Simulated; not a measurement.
## NaYbS₂: all-electron results

```
Na Yb S
1.0
     1.95500    1.12872    6.66667
    -1.95500    1.12872    6.66667
     0.00000   -2.25744    6.66667
Na Yb S
1 1 2
Direct
  0.50000 0.50000 0.50000
  0.00000 0.00000 0.00000
  0.26000 0.26000 0.26000
  0.74000 0.74000 0.74000
```

Atom numbers follow the list: Na1, Yb2, S3, S4.

The cell is COD entry 1537918, as deposited and not checked against the literature; nothing was relaxed.

Where the f shell is localised, expect the real compound to differ from this run without U.

Spin–orbit coupling is left out, though it moves levels of the heavy atoms by tenths of an eV or more.

Methods: DFT, PBE, all-electron LAPW, scalar-relativistic; DFT, PBE, PAW with the program's default frozen-core files, scalar-relativistic.

For LAPW: a Γ-centred 12×12×12 k mesh, Fermi–Dirac smearing of 0.05 eV, basis error target 1 meV/atom, no spin polarisation. PAW takes a cutoff of 420 eV at this cell. The runs share mesh, smearing and spin set-up. Values come from LAPW unless marked.

* Density of states at the Fermi level (0.2 eV bin): 5.54 states/eV per cell
* Pressure at this cell: 1.79 GPa
* Bader charges (from the PAW run): Na1 +0.85, Yb2 +1.69, S3 -1.27 e
* Stress xx, yy, zz (compression positive): 1.98, 1.98, 1.41 GPa
* Löwdin charges (with 0.10 e of the cell spilling out of the atomic basis, so their sizes and signs hang on that basis): Na1 0.73, Yb2 0.15, S3 -0.39 e
* Volume per atom: 22.07 Å³

**Question.** Give the computed value. Band gap.

**Answer.** none: with an odd electron count and no spin polarisation the bands can't all be full, a metal in this set-up (spin order or a larger cell could open a gap).

**Question.** Give the computed value. Largest force.

**Answer.** 0.361 eV/Å on S3.

Of two timed runs behind this (inputs of 4 atoms), the shorter took 35 s of wall time and the longer 1.7 min, on one thread (processor not recorded). The program was a development build.
